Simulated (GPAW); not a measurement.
Crystal: Cs.

```
Cs
1.0
     0.00000    3.94834    3.94834
     3.94834    0.00000    3.94834
     3.94834    3.94834    0.00000
Cs
1
Direct
  0.00000 0.00000 0.00000
```

This isn't the form of Cs at room conditions, which is bcc.

- Program: GPAW 26.7.0
- Task: single point
- Functional: PBE
- Potentials or basis: GPAW PAW data sets (gpaw-data 1.2.1)
- Cutoff: 600 eV
- Basis: pw
- k mesh: 6 × 6 × 6
- Occupations: fermi-dirac, width 0.05 eV
- Spin: no spin polarisation

On this cell: pressure -0.1 GPa; band gap on the k mesh none (metal or under the smearing width).

The same run follows on a disturbed copy (cell strained at random at fixed volume):

```
CELL_PARAMETERS angstrom
-0.08302 3.90916 3.94833
3.89277 -0.06126 3.92656
3.90271 3.89733 -0.07120
ATOMIC_POSITIONS crystal
Cs 0.00376 0.01010 0.99593
```

What changes?

The energy (extrapolated to zero smearing) moves by +0.3 meV/atom; pressure -0.1 GPa; band gap on the k mesh none (metal or under the smearing width).

Of two timed runs behind this (PBE single point), the shorter took 12 s of wall time and the longer 64 s, on one thread of Arm Neoverse V1. The hosts were shared with other jobs, which can slow a run.
